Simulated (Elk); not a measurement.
An Elk run on Tc with settings drawn from a wide range, so not all are converged; totals and levels move with the basis, and no second program has checked them. Level of theory: DFT, PBEsol, all-electron APW+lo, Dirac cores, scalar-relativistic bands in Elk 11.2.3 with local patches. Elk's input is in atomic units.

Command: `OMP_NUM_THREADS=1 elk` The run took 73 s on 1 thread of Arm Neoverse N1, on a shared host, peak memory 0.11 GiB.

```
tasks
  0
  110
  115
  195

xctype
  22

rgkmax
  8.5

gmaxvr
  12

lmaxapw
  12

lmaxo
  8

lmaxi
  4

nrmtscf
  1.5

nempty
  4

epspot
  1e-06

epsengy
  1e-05

maxscl
  60

swidth
  0.004

stype
  3

lradstp
  4

mixtype
  3

hmaxvr
  4

nxlo
  1

tforce
  .true.

lorbcnd
  .true.

sppath
  './'

avec
  5.10149529959 0.00000000000 0.00000000000
  -2.55074764978 4.41802452672 0.00000000000
  0.00000000000 0.00000000000 8.19291694922

atoms
  1
  'Tc.in'
  2
  0.333333333333 0.666666666667 0.250000000000   0.000 0.000 0.000
  0.666666666667 0.333333333333 0.750000000000   0.000 0.000 0.000

ngridk
  7 7 4
```

Muffin-tin radii in the species files: Tc 1.88 bohr.

The cell is the one relaxed in the Materials Project (mp-113), not relaxed further here; entries there can be hypothetical. The listed cell was then made from it by scaling, straining or moving an atom.

**Question.** What does the run give?

**Answer.** It converged; total energy -8568.9041 Ha, charge error 0.0002 e; sphere charges Tc1 39.20, Tc2 39.20 e; gap none; Tc1 core levels 1s 20838.9, 2s 2966.9, 2p1/2 2735.8, 2p3/2 2617.6, 3s 510.8, 3p1/2 422.1, 3p3/2 402.3, 3d3/2 245.1, 3d5/2 241.3 eV below the Fermi level; 17 SCF iterations.
